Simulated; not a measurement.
SnSb, one cell by several methods

```
Sn Sb
1.0
     2.12431    1.22647    3.52545
    -2.12431    1.22647    3.52545
     0.00000   -2.45294    3.52545
Sn Sb
1 1
Cartesian
  0.0000 0.0000 0.0000
  0.0000 0.0000 5.2882
```

Atom numbers follow the list: Sn1, Sb2.

The geometry is COD entry 9013158, unchecked; take it as a test cell. It is an old determination, and later ones may differ. The listed cell was then made from it by scaling, straining or moving an atom.

No spin–orbit coupling, which matters for the heavy atoms here.

Methods: DFT, LDA, PAW with the program's default frozen-core files, scalar-relativistic; DFT, LDA, all-electron PAW with datasets made for the crystal, scalar-relativistic; DFT, LDA, all-electron LAPW, scalar-relativistic.

For PAW: a Γ-centred 12×12×12 k mesh, Fermi–Dirac smearing of 0.05 eV, cutoff 420 eV, no spin polarisation; the PAW files were made with PBE, and the program remakes their frozen cores for this functional. The crystal-made all-electron datasets (AE datasets) take a cutoff of 240 eV at this cell. LAPW targets a basis error of 0.5 meV/atom. The runs share mesh, smearing and spin set-up. Plane-wave (PAW) pressures include the program's estimate of the Pulay term.

Stress and pressure are positive in compression.

The change that made this cell: volume scaled by 0.96.

No spin–orbit coupling: at heavy atoms the gradients can be off by tens of per cent for that reason.

In a metal, gradients converge slowly with the k mesh: the values move by tens of per cent from one mesh to another, at times in sign, so only the comparison on one mesh counts.

```
                             quantity    PAW  AE datasets   LAPW
                       pressure (GPa)  -0.07        -0.04  -0.04
                      stress xx (GPa)   0.07         0.09   0.09
                      stress zz (GPa)  -0.33        -0.31  -0.31
field gradient Vzz at Sb2 (10²¹ V/m²)   0.55         0.54      –
```

PAW's pressure differs from the LAPW value by -0.02 GPa.

Timing: 3 timed runs behind this (inputs of 2 atoms) needed 11 to 61 s of wall time each, on one thread of Arm Neoverse V2. Launch command: `dft run input.yaml --threads 1 --pin off --max-ram 3072MiB --backend cpu --events-out ev --progress --plain --runs-dir out`. The hosts were shared, and the program was a development build.
